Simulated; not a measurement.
# LaAs: the change of pressure with volume scale

Periodic Kohn-Sham DFT of a crystal at fixed atoms, scaled to volume_scale times the given cell; pressure positive in compression, energy less spherical unpolarised free atoms, largest_vzz the field gradient of largest size among the nuclei. The results are calculated, by an electronic-structure code.

The cell before it is scaled or strained (space group Fm-3m, No. 225):
```
CELL_PARAMETERS angstrom
0.00000 3.06250 3.06250
3.06250 0.00000 3.06250
3.06250 3.06250 0.00000
ATOMIC_POSITIONS crystal
La 0.00000 0.00000 0.00000
As 0.50000 0.50000 0.50000
```

Settings of every row: method frozen-core PAW; functional PBE; relativity scalar; k mesh 12x12x12; filling fermi-dirac; smearing width 0.05 eV; wave cutoff 420 eV; paw set soft_2.

Atom start moment: 0 on all atoms.

Limits: no spin-orbit coupling on heavy atoms.

| row | volume scale | V (Å³/atom) | pressure (GPa) |
| --- | --- | --- | --- |
| 1 | 0.9405 | 27.014 | 7.51 |
| 2 | 0.98 | 28.148 | 3.921 |
| 3 | 1 | 28.723 | ? |
| 4 | 1.02 | 29.297 | 0.933 |
| 5 | 1.06 | 30.446 | -1.517 |

Question: what pressure should row 3 give?

Worked fit of pressure. Take u = (V_r/V)^(2/3) − 1 with V_r = 28.723 Å³ an atom, which is twice the finite (Eulerian) strain; such expansions in the strain, on which the Birch-Murnaghan equation of state is built, carry the rest volume and the bulk modulus. The shown rows have u = 0.04174, 0.01357, -0.0131, -0.03809. Least squares give pressure = 2.3515 + 112.054 × u + 275.93 × u² GPa; a straight line predicts inner rows, each left out in turn, worse (root mean square 0.28 against 0.0044 GPa). The rows lie off it by 0.001, -0.002, 0.002, -0.001. The pressure vanishes at u = -0.0222, or V = 29.71 Å³ an atom, and there the bulk modulus at fixed shape and fractions is B = −V dP/dV = (2/3)(1 + u) dP/du = 65.1 GPa. The withheld row has u = 0, so the fit gives 2.3515 + 112.054 × (0) + 275.93 × (0)² = 2.352 GPa.

The calculation gave 2.353 GPa. The fit lies 0.001 GPa (0.011 % of the column's range) below it, one unit of the last digit.

Run times: 5 timed runs behind this (inputs of 2 atoms) took 3.4 to 10 s of wall time each (median 3.6 s), on one thread (processor not recorded). The program was a development build.
